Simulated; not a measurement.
Ni$_{3}$Ge: how the energy converges with the cutoff

Ni$_{3}$Ge, P1, a = 3.492 Å, b = 3.519 Å, c = 3.520 Å, α, β, γ = 91.1°, 89.6°, 88.9°. The program: PBE, PAW, cutoff varied, Γ-centred 8×8×8 mesh on 4 atoms, Gaussian smearing 0.10 eV; no spin polarisation. Single points at one geometry with displaced atoms, the cutoff alone changed; ΔE is the energy at zero smearing over the run at 600 eV. The runs up to 350 eV lie under the cutoff recommended for these PAW datasets.

```tsv
cutoff (eV)	ΔE (meV/atom)
200	13279.51
250	2183.78
300	255.52
350	17.62
420	?
```

Problem. Assume ΔE falls exponentially with the cutoff, fit y = ln ΔE against x, the cutoff in eV, to the other rows, and predict the missing value.

Solution. y = 9.494, 7.689, 5.543, 2.869. Means x = 275.0, y = 6.3987; Σ(Δx)² = 12500, ΣΔxΔy = -550.5; the slope is their ratio. y = 18.51 − 0.04404 x, a factor of ten per 52 eV. At 420 eV this gives ΔE = 1.01 meV/atom. The run gave 2.26, a ratio of 0.45. Between neighbouring rows the decay runs from a factor of ten per 43 eV to one per 78 eV, so one exponential is only a rough guide. The fast fall gives way to a slow tail, so a fit to low cutoffs promises convergence too early.

Cost: 6 runs of about 3.3 core-minutes in all, on Intel Xeon Platinum 8259CL (Skylake/Cascade Lake) (shared hosts).